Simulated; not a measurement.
## Cd2Hg under changes of volume

One of the cells (23.092 Å³/atom); the others are scaled copies at fixed shape and fractional positions:

```
CELL_PARAMETERS angstrom
-2.00902 2.00902 4.29087
2.00902 -2.00902 4.29087
2.00902 2.00902 -4.29087
ATOMIC_POSITIONS crystal
Hg 0.00000 0.00000 0.00000
Cd 0.66579 0.66579 0.00000
Cd 0.33421 0.33421 0.00000
```

The cell comes from a database or a generator and needn't be the stable form of this composition.

- Program: an electronic-structure code
- Functional: PBE
- Potentials or basis: built-in PAW
- Cutoff: 420 eV (not typed: the program's choice for these potentials)
- k mesh: 9 × 9 × 9
- Occupations: fermi-dirac, width 0.05 eV
- Spin: no spin polarisation

```csv
volume (Å³/atom),energy over the lowest point (meV/atom),pressure (GPa),largest force (eV/Å)
21.706,38.21,5.8,0.064
22.168,23.57,4.4,0.060
22.630,12.90,3.1,0.056
23.092,5.70,1.9,0.053
23.553,1.53,1.0,0.049
24.015,0.00,0.1,0.045
24.477,?,?,?
```

Q: What does the run at 24.477 Å³/atom give?

A: Energy over the lowest point 0.76 meV/atom; pressure -0.6 GPa; largest force 0.041 eV/Å.

Worked out: A Birch-Murnaghan fit of order 3 (a polynomial in V^(-2/3)) to the other rows has its minimum at 24.08 Å³/atom, just outside them, with B0 = V·E''(V) = 41 GPa and B' = 6.2 at fixed shape and positions, which overstates the stiffness. It gives 0.77 meV/atom at 24.477 Å³/atom, against the run's 0.76, and -dE/dV = -0.6 GPa, against -0.6.

Energies are extrapolated to zero smearing.

Run times: 7 timed runs behind this (PBE single point; inputs of 3 atoms) took 4.5 to 7.1 s of wall time each (median 5.9 s), on 2 threads of Arm Neoverse V1. Launch command: `dft run input.yaml --threads 2 --pin off --max-ram 5120MiB --backend cpu --events-out ev --progress --plain --runs-dir out`. The hosts were shared, and the program was a development build.
